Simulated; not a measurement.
An 8-atom cell of GaAgSeS (Cc) from a materials database, relaxed with r2SCAN. It is monoclinic, Cc (No. 9); a = 8.309 Å, b = 8.326 Å, c = 6.714 Å, β = 127.3° in the conventional setting, 23.10 Å³ an atom. Ga is surrounded by 2 S at 2.30 Å and 2 Se at 2.41 Å; Ag is surrounded by 2 S at 2.53–2.55 Å and 2 Se at 2.66–2.69 Å; Se is surrounded by 2 Ga at 2.41 Å and 2 Ag at 2.66–2.69 Å; S is surrounded by 2 Ga at 2.30 Å and 2 Ag at 2.53–2.55 Å.

```
Ga Ag Se S
1.0
     4.15449   -4.16283    0.00643
     4.15449    4.16283    0.00643
    -4.07339    0.00000    5.33724
Ga Ag Se S
2 2 2 2
Cartesian
  1.0415 -1.0069 2.6685
  3.0782 1.0069 -0.0002
  1.1647 2.9741 2.6803
  -0.8720 -2.9741 5.3489
  5.0633 1.1393 1.3655
  3.0266 -1.1393 4.0341
  1.2026 0.8440 1.3142
  -0.8341 -0.8440 3.9828
```

The questions ask for values computed with an electronic-structure code on this geometry. Non-magnetic throughout; all numbers are computed.

Given (6×6×6 mesh): r2SCAN gives a direct gap of 1.19 eV at Γ.

Problem. Estimate the gap with PBE+SOC on 6×6×6.

Solution. PBE+SOC gives a direct gap of 0.70 eV at Γ. Spin-orbit coupling itself accounts for -0.014 eV. The gap differs by -0.49 eV from r2SCAN's.

Problem. What does HSE06 give for the gap (4×4×4 mesh)?

Solution. HSE06 gives a direct gap of 1.80 eV at Γ. The gap differs by +0.61 eV from r2SCAN's.

Problem. What does PBE0 give for the gap (4×4×4 mesh)?

Solution. The PBE0 gap is direct at Γ: 2.43 eV. The gap differs by +1.24 eV from r2SCAN's.

Problem. Roughly how does the cost of the PBE+SOC run (6×6×6) compare with r2SCAN's (6×6×6)?

Solution. About 5 times as much (14 core-minutes against 3 core-minutes, on 4 threads of Arm Neoverse V1, on a shared host).

Only the levels marked +SOC include spin-orbit coupling.

The meshes of the hybrids are coarse, so their gaps aren't converged to the digits shown.
